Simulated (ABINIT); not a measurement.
## NbAl3: relaxation of cell and atoms with PBEsol

The system is NbAl3.

```xyz
4
Lattice="-1.9170 1.9170 4.2925 1.9170 -1.9170 4.2925 1.9170 1.9170 -4.2925" Properties=species:S:1:pos:R:3 pbc="T T T"
Nb    0.0000    0.0000    0.0000
Al    1.9170    0.0000    2.1462
Al    0.0000    1.9170    2.1462
Al    0.0000    0.0000    4.2925
```

The cell comes from a database or a generator and needn't be the stable form of this composition.

* Program: ABINIT 10.8.3 (patched build)
* Task: relaxation of cell and atoms
* Functional: PBEsol
* Potentials or basis: JTH PAW PBE v2.0
* Cutoff: 435 eV
* k mesh: 8 × 8 × 8
* Occupations: fermi-dirac, width 0.05 eV
* Spin: no spin polarisation
* Cell freedom (optcell): 2
* Cutoff smearing ecutsm (Ha): 0.5
* Optimiser (ionmov): 22
* Force stop (Ha/bohr): 0.0001
* Fine-grid cutoff: 870.764 eV

The relaxed volume is 15.69 Å³/atom. The relaxed cell is a = 5.070 Å, b = 5.070 Å, c = 5.070 Å, α = 135.66°, β = 135.66°, γ = 64.50°. The space group after relaxing (to 0.05 Å) is I4/mmm (No. 139), the energy gained by relaxing is 0.2 meV/atom and the ionic steps are 3. The pressure after relaxing is 0.0 GPa, the band gap on the k mesh is none (metal or under the smearing width) and the valence electrons inside the program's atomic spheres are Nb 10.24; Al 0.78, 0.81.

The path:
```
step  energy change (eV)  largest force (eV/Å)  pressure (GPa)  volume (Å³)
   1              0.0000                0.0000           -0.70        63.10
   2             -0.0005                0.0000           -0.42        62.96
   3             -0.0008                0.0000            0.01        62.76
```

Final structure:
```xyz
4
Lattice="-1.9130 1.9130 4.2875 1.9130 -1.9130 4.2875 1.9130 1.9130 -4.2875" Properties=species:S:1:pos:R:3 pbc="T T T"
Nb    0.0000    0.0000    0.0000
Al    1.9130    0.0000    2.1438
Al    0.0000    1.9130    2.1438
Al    0.0000    0.0000    4.2875
```

Levels at points of the mesh, in eV from the Fermi level:
| k point | band 8 | band 9 | band 10 | band 11 | band 12 | band 13 | band 14 | band 15 |
| --- | --- | --- | --- | --- | --- | --- | --- | --- |
| (0.00, 0.00, 0.00) | -2.75 | -2.13 | -2.13 | 0.04 | 1.61 | 1.61 | 1.89 | 2.23 |
| (0.50, 0.00, 0.00) | -3.07 | -2.17 | -1.30 | -0.37 | 1.51 | 1.82 | 2.78 | 2.85 |
| (0.50, 0.50, 0.00) | -4.05 | -2.89 | -2.70 | -2.10 | 1.57 | 1.72 | 2.64 | 2.90 |
| (0.50, 0.50, 0.50) | -1.13 | -1.13 | -1.05 | -0.13 | -0.13 | 0.20 | 3.03 | 5.35 |

Wall time 2.2 min on 1 thread of Intel(R) Xeon(R) 6975P-C (Granite Rapids) (shared host), peak memory 0.18 GiB.

Caveat: the PAW data sets were made with another functional, which shifts forces and pressure a little.
